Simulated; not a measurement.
# MoS2 (R3m): further runs

One crystal, MoS2, is run at these levels: BHLYP+D3(BJ)-ATM, revPBE+U, PBEsol+D3(BJ); tasks: atomic charges, single point.

Program: an electronic-structure code. These are calculated values, not measurements. Logs are shortened: lines on timing, memory, paths and dates and some standing lists are left out, and cuts for length are marked.

## 1. Starting point

It takes space group R3m (No. 160, trigonal). The conventional cell has a = 3.160 Å, b = 3.160 Å, c = 18.450 Å, α = 90.00°, β = 90.00°, γ = 120.00°. Mo (site symmetry 3m) has 6 S at 2.39 Å as nearest neighbours. S (site symmetry 3m) is surrounded by 3 Mo at 2.39 Å. S (site symmetry 3m) is surrounded by 3 Mo at 2.39 Å.

Measurements of this composition are mostly on another form, of space group No. 194.

## 2. Atomic charges, BHLYP+D3(BJ)-ATM, collinear spin, program default start

The input, input.yaml:

```yaml
crystal:
  lattice:
    - [1.58, 0.9122134253, 6.15]
    - [-1.58, 0.9122134253, 6.15]
    - [0.0, -1.8244268506, 6.15]
  atoms:
    - { symbol: Mo, position: [0.0, 0.0, 0.0] }
    - { symbol: S, position: [0.417, 0.417, 0.417] }
    - { symbol: S, position: [0.25, 0.25, 0.25] }
hamiltonian:
  xc: { name: BHLYP }
  pseudopotentials: { kind: paw }
  dispersion: d3bjatm
magnetization:
  spin_polarized: true
kpoints:
  mp_grid: { grid: [6, 6, 6] }
scf:
  occupations: { method: fermi_dirac, width: 0.01 }
output:
  forces: true
  stress: true
  eigenvalues: true
  bader: true
  populations: intrinsic
```

Potentials or basis: built-in PAW.

On the command line:

```console
$ dft run input.yaml --threads 2 --pin off --max-ram 5120MiB --backend cpu --events-out ev --progress --plain --runs-dir out
```

The log of the run:

```text
Warning: output.stress: scf.convergence.dr2_threshold = 1e-7 eV (the SCF's general default) is looser than the 3e-10 eV advised for a printed stress (1e-10 eV for each atom of the cell: 3). What an SCF threshold leaves in a stress goes as its square root, and in the free energy as the threshold itself, and one threshold admits the most on a small cell: of the crystals measured, under no hybrid functional and no lock of the moments, on runs that ended without the residual-converged pass, on stresses that held no estimate of that error, the worst erred by over 100 MPa in a component at 1e-7 eV an atom and by under 5 at 1e-10. Set scf.convergence.dr2_threshold to 3e-10 eV or tighter. The threshold is an SCF's pass mark: one that does not reach it within its budget of iterations ends unconverged, or closes short of it on a stop that the run arms, and scf.convergence.dr2_threshold's page says what that costs each kind of run
Warning: output.stress: scf.exx.energy_threshold = 1e-6 eV is looser than the 3e-8 eV advised for a stress under a hybrid functional (1e-8 eV for each atom of the cell: 3). Every SCF of the exchange loop can meet its threshold on dr2 while the loop round them stops early: no threshold on dr2 bounds what that leaves in the stress. Set scf.exx.energy_threshold to 3e-8 eV or tighter. The threshold is the loop's pass mark: a loop that does not reach it within its budget of cycles ends unconverged, and scf.exx.energy_threshold's page has the law
Warning: RAYON_NUM_THREADS=2 ignored (pool sized by the plan → 2); use --threads N
basis.fft_grid_basis auto: the FFT boxes are laid along the combinations [[1, 0, -1], [0, 1, -1], [0, 0, 1]] of the cell's own vectors, 3.160, 3.160 and 6.415 Å long. The dense box has 24×24×45 points. Along the cell's own vectors, as sized, it would have 45×45×45, 3.52 times as many. Of the 6 symmetry operations that the crystal satisfies within crystal.symmetry.tolerance (time reversal apart; of a slab, those that keep its plane) the dense box along the cell's own vectors carries 6, and the one as laid loses 4 of those. basis.fft_grid_basis: typed keeps the cell's own vectors: state it where this run's energies or levels are differenced outside the engine with another run's, or held beside a run that keeps those vectors.
band count auto-derived: 19 (N_el = 26.0; filled up to band 13; 17 by the electrons, moments and atoms)
Engine: dft, x86_64-unknown-linux-gnu
Pseudopotentials: kind: paw
Pseudopotential: Mo, paw, valence charge 14, recommended cutoff 420 eV (normal), Mo.paw
Pseudopotential: S, paw, valence charge 6, recommended cutoff 420 eV (normal), S.paw
Functional definition: BHLYP
  parameter a = 0.5
  exchange = (1 - a)*b88_x + a*exact_x
  correlation = lyp_c
Crystal: 3 atoms, lattice volume = 53.184 Å³
Basis set: ecut = 420 eV, 1011 PW (Γ), FFT grids on a1−a3, a2−a3, a3, exchange–correlation on 48×48×90 points (8 copies of the dense FFT grid, shifted against one another)
Bands: 19, of which v1, the nominal top of the filled ones, is band 13 counted from 1 (12 counted from 0)
Symmetry: 6 space group operations
Space group: R3m (ITA 160), of the structure as read, at distance tolerance 3.8e-5 Å
k-points: 32 of 216 (time reversal used)
Non-local potential: Mo, projectors of the file, l = 0: 3, l = 1: 2, l = 2: 2, l = 3: 1
Non-local potential: S, projectors of the file, l = 0: 2, l = 1: 2, l = 2: 2
PAW form: soft (Blöchl's): semilocal exchange-correlation on the pseudo side does not see the compensation charge
PAW frozen core: Mo, regenerated for the run's functional, and the local potential with it (the file was generated under x = pbe(κ = 0.804, μ = 0.2195149727645171), c = pbe(β = 0.06672455060314922))
PAW frozen core: S, regenerated for the run's functional, and the local potential with it (the file was generated under x = pbe(κ = 0.804, μ = 0.2195149727645171), c = pbe(β = 0.06672455060314922))
PAW one-centre angular grid: Mo, 590 points (default); XC on 64 Gauss nodes
PAW one-centre angular grid: S, 110 points (default); XC on 64 Gauss nodes
Initial density: superposition of atomic densities (chi_scale 0.1, normalization cell, long waves kept (reshape's long-wave potential 0.07 eV rms))
Initial wavefunctions: pseudopotential atomic-orbital guess
Functional: x = b88, c = lyp, warm-up for x = 0.5 b88 + 0.5 exact, c = lyp
iter 1 solved again at ethr=1.02e-2 eV; its pass at ethr=1.00e-1 eV (dr2=2.65e0 eV) is discarded
SCF iter   1: F=—  HF=-6787.385142 eV  |F-HF|=—  |Δ(HF+E_count)|=         —  Δρ=3.15e-2 (↑3.15e-2 ↓3.15e-2)  dr2=2.66e0  dr2_m=0.00e0  M=0.000 μB ∫|m|=0.000 μB  β_m=0.30  ethr=1.02e-2  ⟨swp⟩=2.8  Hψ=3043  notcnv=0
preconditioner: auto → none  [insulator: Δε(μ)=0.800 eV  Ē_g=10.264 eV  σ=0.010 eV  W_gap=1.00  n_scr=16 (ndim 8)  ℏωp=21.6 eV  f_vac=0.001  D(μ)=0.00/eV (n_scr^D=0)]
SCF iter   2: F=—  HF=-6784.826705 eV  |F-HF|=—  |Δ(HF+E_count)|=    2.56e0  Δρ=3.47e-2 (↑3.47e-2 ↓2.56e-2)  dr2=1.01e0  dr2_m=3.60e-1  M=1.527 μB ∫|m|=1.527 μB  ethr=1.02e-2  ⟨swp⟩=3.1  Hψ=1353  notcnv=0  defer=3
Mixer restart at iter 2: flushing history
SCF iter   3: F=—  HF=-6786.520916 eV  |F-HF|=—  |Δ(HF+E_count)|=         —  Δρ=2.94e-2 (↑2.73e-2 ↓2.94e-2)  dr2=6.40e-1  dr2_m=3.02e-1  M=0.009 μB ∫|m|=0.186 μB  β_m=0.30  ethr=3.89e-3  ⟨swp⟩=2.1  Hψ=2441  notcnv=0  defer=5
SCF iter   4: F=—  HF=-6786.562798 eV  |F-HF|=—  |Δ(HF+E_count)|=   4.19e-2  Δρ=2.48e-2 (↑2.48e-2 ↓1.76e-2)  dr2=3.67e-1  dr2_m=1.60e-1  M=0.000 μB ∫|m|=0.138 μB  β_m=0.32  ethr=2.46e-3  ⟨swp⟩=4.2  Hψ=3173  notcnv=0  defer=23
SCF iter   5: F=—  HF=-6786.603538 eV  |F-HF|=—  |Δ(HF+E_count)|=   4.07e-2  Δρ=1.77e-2 (↑1.26e-2 ↓1.77e-2)  dr2=2.68e-1  dr2_m=8.19e-2  M=0.000 μB ∫|m|=0.118 μB  β_m=0.31  ethr=1.41e-3  ⟨swp⟩=3.6  Hψ=3043  notcnv=0  defer=2
iter 6 solved again at ethr=1.74e-5 eV; its pass at ethr=1.03e-3 eV (dr2=4.51e-3 eV) is discarded
SCF iter   6: F=—  HF=-6786.622613 eV  |F-HF|=—  |Δ(HF+E_count)|=   1.91e-2  Δρ=5.02e-3 (↑5.02e-3 ↓4.83e-3)  dr2=5.40e-3  dr2_m=1.00e-2  M=0.000 μB ∫|m|=0.058 μB  β_m=0.38  ethr=1.74e-5  ⟨swp⟩=4.5  Hψ=5971  notcnv=0  defer=40
Mixer restart at iter 6: flushing history
SCF iter   7: F=—  HF=-6786.630067 eV  |F-HF|=—  |Δ(HF+E_count)|=         —  Δρ=3.85e-4 (↑3.85e-4 ↓3.85e-4)  dr2=2.30e-4  dr2_m=0.00e0  M=0.000 μB ∫|m|=0.000 μB  β_m=0.38  ethr=1.74e-5  ⟨swp⟩=3.9  Hψ=1703  notcnv=0  defer=13
SCF iter   8: F=-6786.629994 eV  HF=-6786.630019 eV  |F-HF|=2.47e-5  |Δ(HF+E_count)|=   4.86e-5  Δρ=2.07e-4 (↑2.07e-4 ↓2.07e-4)  dr2=6.01e-5  dr2_m=0.00e0  M=0.000 μB ∫|m|=0.000 μB  ethr=8.85e-7  ⟨swp⟩=3.2  Hψ=1140  notcnv=0  defer=5
[... 34 lines left out ...]
SCF iter   3: F=—  HF=-6781.651295 eV  |F-HF|=—  |Δ(HF+E_count)|=   4.08e-9  Δρ=2.20e-6 (↑2.20e-6 ↓2.20e-6)  dr2=2.04e-8  dr2_m=0.00e0  M=0.000 μB ∫|m|=0.000 μB  β_m=0.60  ethr=1.04e-10  ⟨swp⟩=3.5  Hψ=1383  notcnv=0  defer=3
SCF iter   4: F=—  HF=-6781.651295 eV  |F-HF|=—  |Δ(HF+E_count)|=   1.70e-9  Δρ=1.20e-6 (↑1.20e-6 ↓1.20e-6)  dr2=6.45e-9  dr2_m=0.00e0  M=0.000 μB ∫|m|=0.000 μB  β_m=0.50  ethr=6.54e-11  ⟨swp⟩=3.3  Hψ=1242  notcnv=0  defer=4
SCF iter   5: F=—  HF=-6781.651295 eV  |F-HF|=—  |Δ(HF+E_count)|=  7.78e-10  Δρ=7.21e-7 (↑7.21e-7 ↓7.21e-7)  dr2=3.20e-9  dr2_m=0.00e0  M=0.000 μB ∫|m|=0.000 μB  β_m=0.70  ethr=2.21e-11  ⟨swp⟩=2.7  Hψ=1076  notcnv=0  defer=9
SCF iter   6: F=-6781.651295 eV  HF=-6781.651295 eV  |F-HF|=8.19e-11  |Δ(HF+E_count)|=  6.86e-10  Δρ=1.54e-7 (↑1.54e-7 ↓1.54e-7)  dr2=1.04e-10  dr2_m=0.00e0  M=0.000 μB ∫|m|=0.000 μB  ethr=1.15e-11  ⟨swp⟩=3.0  Hψ=1113  notcnv=0
SCF 4 converged in 6 iterations: F = -6781.651295 eV  dr2 = 1.04e-10
  Residual-converged pass: ⟨swp⟩=3.0  Hψ=1166  notcnv=0  max |occ|·‖R‖ = 2.7e-7 eV (tolerance 2.7e-7 eV)  dr2=1.05e-10  dr2_m=0.00e0  dr2_onsite=1.93e-12  max |Δocc| = 0.0e0
hybrid outer 3: dexx = +7.896e-8 eV, tail = 2.32e-9 eV, Δε = 7.13e-4 eV (about 4.92e-5 eV left of the loop's levels), ΔF = 3.54e-4 eV/Å (tail 3.28e-4)
this state was not tested for a lower state beside it, because the functional holds exact exchange (a hybrid, or Hartree-Fock), whose exchange loop this test does not read (fock_operator); the stability check (scf.self_checks: high) cannot read this state: a pseudopotential is PAW: the check reads norm-conserving sets alone
hybrid SCF converged: 3 outer / 21 inner (+8 warm-up), last move |dexx| = 7.90e-8 eV, tail = 2.32e-9 eV
Magnetization: 0.0000 μB (13.0000 up, 13.0000 down)
Absolute magnetization: 0.0000 μB (∫|ρ↑−ρ↓|)
Spin contamination: 0.0000 ħ² per cell (⟨S²⟩ above its minimum at these occupations)
Per-site moments (μB) at R_I (Å): [(0.0, 0.9841769011917458), (0.0, 0.985813611164385), (0.0, 0.9841769011917458)]
Free energy (F): -6781.651295 eV
Frozen-core exchange: fock
Harris-Foulkes:  -6781.651295 eV  (|F-HF|=8.19e-11)
Internal energy: -6781.651295 eV  (E = F + TS)
E sigma→0 (E₀):  -6781.651295 eV
Fermi energy:    11.586471 eV
--- Per-component energies (eV) ---
  E_band       = -255.977775
  E_kinetic    = 656.765954
  E_local      = -1977.153868  (includes V_loc(G=0)·N_el)
  E_nonlocal   = 196.871027
  E_hartree    = 759.851857
  E_xc         = -200.032908
  E_vxc        = -212.377259  (∫ρ·V_xc dr)
  E_exx        = -150.748529  (= α·E_x^exact, valence–valence)
  E_paw        = -4445.741591  (= ΣΔE_a)
  E_vpaw       = -138.290494  (= ΣTr[D̂ρ^β])
  E_aug_tail   = 0.000025  (compensation charges beyond the density's cutoff)
  E_ewald      = -1618.402598
  E_disp       = -2.032387  (pairwise vdW)
  E_core_change = -1.028276  (= ΣΔE_core)
  E_smearing   = -0.000000  (= −TS)
  E_closure    = -0.000000  (closes the sum)
  Σ components = -6781.651295   (vs F -6781.651295, Δ=0.00e0)
--- Forces (eV/Å), atoms counted from 1 ---
  atom   1  Mo     0.00000000     0.00000000     0.10021844
  atom   2  S      0.00000000    -0.00000000    -0.17352609
  atom   3  S     -0.00000000    -0.00000000     0.07335965
  max |Σ_I F_I| component: 5.20e-5 eV/Å
--- Stress (GPa, compression-positive) ---
       -2.776266       0.000000      -0.000000
        0.000000      -2.776266       0.000000
        0.000000       0.000000      -2.062026
  P = ⅓ Tr σ = -2.5382 GPa (-25.382 kbar)
--- Band table (eV; the first three rows and the last of 64) ---
  k-point 0 ↑: bands = ["-59.8200", "-31.1273", "-30.8255", "-30.8255", "-8.4926", "-6.4262", "1.2757", "5.6032", "5.6032", "7.2141", "7.2141", "8.2067", "8.5791", "14.9879", "14.9879", "15.3995", "15.3995", "18.8532", "21.7536"]
  k-point 1 ↑: bands = ["-59.8057", "-31.0987", "-30.9709", "-30.8587", "-7.9920", "-6.2864", "1.8502", "4.6874", "5.7930", "6.1404", "6.4927", "8.2231", "8.5455", "14.2375", "14.8994", "15.1182", "15.7476", "20.5732", "22.2355"]
  k-point 2 ↑: bands = ["-59.7768", "-31.2528", "-31.0396", "-30.9241", "-6.8236", "-5.9655", "2.1803", "3.7301", "4.1424", "5.4190", "7.2805", "7.3111", "7.8368", "14.1473", "14.3526", "16.2921", "16.6135", "20.4954", "20.9305"]
  k-point 31 ↓: bands = ["-59.8200", "-31.1272", "-30.8255", "-30.8255", "-8.1980", "-6.9276", "2.4779", "5.5392", "5.5828", "5.5828", "7.2565", "7.2565", "9.9931", "15.1120", "15.1120", "15.2051", "15.2051", "18.9117", "22.3175"]
--- intrinsic populations: 3 sites ---
  site symbol       q [e]    m [muB]
     0     Mo     13.6415     0.0000
     1      S      6.1818     0.0000
     2      S      6.1767     0.0000
  spilling = 0.000000 (of n_electrons = 26.000000)
--- Bader charges: 3 sites ---
  site symbol  charge [e]  shift [e]    m [muB]
     0     Mo      1.4053     0.0016     0.0000
     1      S     -0.7027     0.0008     0.0000
     2      S     -0.7026     0.0008     0.0000
  estimated error of the sums over rays = 2.9e-4 e
```

Run time: 1.8 min. Hardware: 2 threads of Intel Xeon Platinum 8488C (Sapphire Rapids), shared host; peak memory 1.9 GiB.

Results:

- Free energy: -6781.6513 eV
- Pressure: -2.5 GPa
- Largest force: 0.174 eV/Å
- Band gap on the k mesh: 3.21 eV, indirect (least direct gap 3.92 eV)
- Net moment: 0.00 μB per cell
- Absolute moment: 0.00 μB per cell
- Bader charges: Mo +1.41; S -0.70 e

Forces in eV/Å, atoms in the order of the input:
```
Mo   0.000  0.000  0.100
S    0.000  0.000 -0.174
S    0.000  0.000  0.073
```

Caveat: the magnetic or orbital state may not be the lowest; the PAW data sets come from PBE, with cores solved anew for the run's functional, which leaves a small shift of forces and pressure; the thresholds are loose for stress.

[end of part 1 of 2]
